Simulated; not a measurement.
TaN (P-6m2), clamped-ion strain scan

Method: DFT PBE, scalar-relativistic, plane waves, PAW. The runs took a 420 eV cutoff, a Γ-centred 18×18×16 mesh and Fermi–Dirac smearing (0.02 eV). Spin–orbit coupling is left out, which can shift energies with elements as heavy as these. No spin polarisation. Energies are free energies at this smearing, counted from the undisturbed cell; pressure is positive in compression.

The undisturbed cell (as given, not relaxed at this level; it stands at 4.7 GPa; this form isn't the usual structure):

```yaml
crystal:
  lattice:
    - [2.93800, 0.00000, 0.00000]
    - [-1.46900, 2.54438, 0.00000]
    - [0.00000, 0.00000, 2.88300]
  atoms:
    - { symbol: Ta, position: [0.33333, 0.66667, 0.50000] }
    - { symbol: N, position: [0.00000, 0.00000, 0.00000] }
```

The cell is strained by ε times the Voigt pattern (0, 1, 0, 0, 0, 0) (xx, yy, zz, yz, xz, xy; engineering shear) with fractional coordinates fixed. The cell is metallic on the mesh throughout.

Problem. Over the sampled range (-0.0600 to 0.0600), is the undisturbed cell the lowest point?

Solution. Yes, every other sampled point lies higher.

Problem. Which end lies higher in energy, -0.0600 or +0.0600?

Solution. -0.0600: 109.5 against 54.2.

The scan:

```
      ε  ΔE (meV/atom)
-0.0600          109.5
-0.0450           63.1
-0.0300           30.1
-0.0150            9.5
 0.0000            0.0
 0.0150            0.5
 0.0300           10.2
 0.0450           28.3
 0.0525           40.3
 0.0600           54.2
```

Cost: 10 runs of about 0.9 core-minutes in all, on AMD EPYC 9R45 (Zen 5) (shared hosts).